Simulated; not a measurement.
# A failed SCF run of NiO

The cell (2 atoms) is NiO as an experimental structure (space group Fm-3m). The computed pressure is over 10 GPa in size, so the cell is far from the computed equilibrium volume. Source: COD entry 4320490; it may be a high-temperature, high-pressure or metastable form.

Level of theory: DFT, LDA, PAW, plane waves, scalar-relativistic.

```yaml
crystal:
  lattice:
    - [0.0, 2.0936, 2.0936]
    - [2.0936, 0.0, 2.0936]
    - [2.0936, 2.0936, 0.0]
  atoms:
    - { symbol: Ni, position: [0.0, 0.0, 0.0], spin: 2.0 }
    - { symbol: O, position: [0.5, 0.5, 0.5] }
magnetization:
  spin_polarized: true
hamiltonian:
  xc: lda
  pseudopotentials: { kind: paw }
basis:
  ecutwfc: 420
kpoints:
  mp_grid: { grid: [9, 9, 9] }
scf:
  occupations: { method: gaussian, width: 0.05 }
  lower_state_search: "off"
  algorithm: density_mixing
  max_iter: 80
  mixing: { algorithm: anderson, ndim: 1, beta: 0.7, preconditioner: none }
output:
  forces: true
  stress: true
```

The starting density is a sum of atomic densities.

A semilocal functional without U tends to delocalise d and f electrons, and can give a metal where the real compound is an insulator. With one magnetic atom in the cell its copies can only be parallel; orders in a larger cell may lie lower. Only one magnetic start was run, with no search, so the state need not be the lowest.

Command:
```sh
dft run input.yaml --threads 2 --pin off --max-ram 5120MiB --backend cpu --events-out ev --progress --plain --runs-dir out
```

Wall time and machine: 18 s on 2 threads of Intel(R) Xeon(R) Platinum 8259CL CPU @ 2.50GHz (Skylake/Cascade Lake), with other jobs on the host, peak memory 0.29 GiB.

| iteration | Harris–Foulkes energy + 6331 (eV) | largest residual (eV) | M (μB) | absolute moment (μB) |
| --- | --- | --- | --- | --- |
| 1 | 0.6101 | 2.77e+01 | 0.46 | 0.46 |
| 2 | -43.9303 | 2.90e+02 | 2.23 | 2.24 |
| 3 | -286.5229 | 6.27e+02 | 0.14 | 0.15 |
| 4 | -431.7569 | 1.17e+03 | 0.47 | 0.47 |
| 5 | -657.2391 | 1.26e+03 | 0.64 | 0.64 |
| 6 | -564.7860 | 1.34e+03 | 0.57 | 0.57 |
| 8 | -573.3281 | 1.35e+03 | 0.87 | 0.87 |
| 15 | -705.1731 | 1.35e+03 | 1.40 | 1.42 |
| 23 | -703.9839 | 1.35e+03 | 1.79 | 1.82 |
| 30 | -571.6918 | 1.35e+03 | 3.13 | 3.14 |
| 37 | -706.7046 | 1.35e+03 | 0.00 | 0.01 |
| 44 | -573.7416 | 1.35e+03 | 0.00 | 0.00 |
| 51 | -706.7407 | 1.35e+03 | 0.00 | 0.00 |
| 58 | -573.7568 | 1.35e+03 | 0.00 | 0.00 |
| 66 | -573.7504 | 1.35e+03 | 0.00 | 0.00 |
| 73 | -706.7453 | 1.35e+03 | 0.00 | 0.00 |
| 76 | -573.7392 | 1.35e+03 | 0.00 | 0.00 |
| 77 | -706.7354 | 1.35e+03 | 0.00 | 0.00 |
| 78 | -573.7506 | 1.35e+03 | 0.00 | 0.00 |
| 79 | -706.7386 | 1.35e+03 | 0.00 | 0.00 |
| 80 | -573.7756 | 1.35e+03 | 0.00 | 0.00 |

The run ends with: did not converge after 80 iterations: dr2 = 1.35e3 (threshold 1.00e-7), under the density mixer `anderson` [...]

Q: Diagnose the failure and say what to change.

A: The run falls into a cycle of 2 steps and the residual stays around 1e+03 eV: the energy estimate swings by 130 eV, as each step overshoots and the next one undoes it. The setting at fault is “linear mixing, β 0.7, no preconditioner”: with the default settings (MSR1 mixing, preconditioner none) the same cell converges in 16 iterations, spin-polarised, site moments Ni1 0.73 μB, total 0.89 μB per cell, no gap on the k-mesh. The step is too long for the response of this metal; Kerker's filter doesn't cure it, so long-wavelength sloshing isn't the whole cause. Changes that cure it: mixing history raised to 8 (21 iterations). Converges, but to another state than the default run: a switch to direct minimisation allowed after 20 iterations, with a limit of 80 (65 iterations, a free energy 4.1 meV/atom lower, pressure -21.9 GPa against -20.2, moments Ni1 -0.07 μB against Ni1 0.73). Makes the iteration stable but too slow for the limit: β lowered to 0.175 (not converged after 80 iterations). No help: Kerker preconditioner added (cycles, last residual 3e+02 eV).
